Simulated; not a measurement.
**Size effect of resistivity from band structure**

Plane-wave DFT, PBEsol, scalar-relativistic PAW potentials, cutoff 420 eV, no spin-orbit coupling; no spin polarisation. Relaxed crystals; Boltzmann transport at 300 K with one relaxation time τ for all states, on bands interpolated from the mesh shown (Fermi–Dirac smearing 0.15 eV in the self-consistent run).

| metal | k mesh | σ/τ xx, yy, zz (10²⁰ Ω⁻¹ m⁻¹ s⁻¹) | N(E_F) (states eV⁻¹ nm⁻³, both spins) |
| --- | --- | --- | --- |
| W (Im-3m) | 20×20×20 | 12.48, 12.48, 12.48 | 28.0 |
| TaRu (Pm-3m) | 14×14×14 | 8.37, 8.37, 8.37 | 111.0 |
| TiAl (P4/mmm) | 14×14×10 | 5.29, 5.29, 4.32 | 55.6 |
| BiTe (Fm-3m) | 12×12×12 | 20.86, 20.86, 20.86 | 20.5 |
| Au (Fm-3m) | 20×20×20 | 16.27, 16.27, 16.27 | 16.7 |
| Ti (P6_3/mmc) | 18×18×10 | 3.12, 3.12, 3.25 | 53.8 |

Problem. Get the Fermi velocity and ρλ of each, along its best-conducting axis, without knowing τ.

Solution. The trace of σ/τ is e²N(E_F)⟨v²⟩, which gives the root mean square velocity. With ρ = 1/((σ/τ)τ) and λ = vτ the time drops out: ρλ = v/(σ/τ).
```csv
metal,v (10⁵ m/s),ρλ (10⁻¹⁶ Ω m²)
TaRu (Pm-3m),3.76,4.5
BiTe (Fm-3m),13.81,6.6
W (Im-3m),9.13,7.3
TiAl (P4/mmm),4.09,7.7
Au (Fm-3m),13.51,8.3
Ti (P6_3/mmc),3.32,10.2
```

ρλ measures the inverse of the Fermi surface's area in k space (1/(ρλ) = e²S_F/(12π³ħ) for an isotropic metal), not the velocity: slow d electrons on a large surface can match fast s electrons. Copper's value in the literature is about 6.7×10⁻¹⁶ Ω m².

Problem. How much resistivity do surfaces and grain boundaries add in a square wire 6 nm wide, with diffuse surfaces, grains as wide as the wire and a reflection coefficient of 0.3?

Solution. In the common approximations to Fuchs–Sondheimer and Mayadas–Shatzkes, Δρ = ρλ [3(1 − p)/(4d) + 3R/(2D(1 − R))], with specularity p = 0, R = 0.3, and width d and grain size D both 6 nm, so Δρ = ρλ × 2.32×10⁸ m⁻¹: TaRu (Pm-3m) 10.4 μΩ cm, BiTe (Fm-3m) 15.4 μΩ cm, W (Im-3m) 17.0 μΩ cm, TiAl (P4/mmm) 17.9 μΩ cm, Au (Fm-3m) 19.3 μΩ cm, Ti (P6_3/mmc) 23.7 μΩ cm. The rise is smallest in TaRu (Pm-3m). The wire's resistivity is this plus the bulk value, which needs phonon and disorder scattering and wasn't computed, so a small ρλ is needed but not enough: a wire metal must also be stable, stay ordered and resist electromigration and oxidation. One τ for all states gives, as a rule, a lower ρλ than one λ would, by some tens of per cent where velocities vary over the Fermi surface, which flatters d metals against copper, and the values hang on the mesh; the best axis of an anisotropic metal needs oriented grains, and the mean velocity understates λ along it.

Spin-orbit coupling, left out, matters for the members with heavy elements.

Cost: about 13 core-minutes for the runs cited, on Intel Xeon 6975P-C (Granite Rapids), Intel Xeon Platinum 8175M (Skylake/Cascade Lake), AMD EPYC 7R43 (Zen 3) (shared hosts).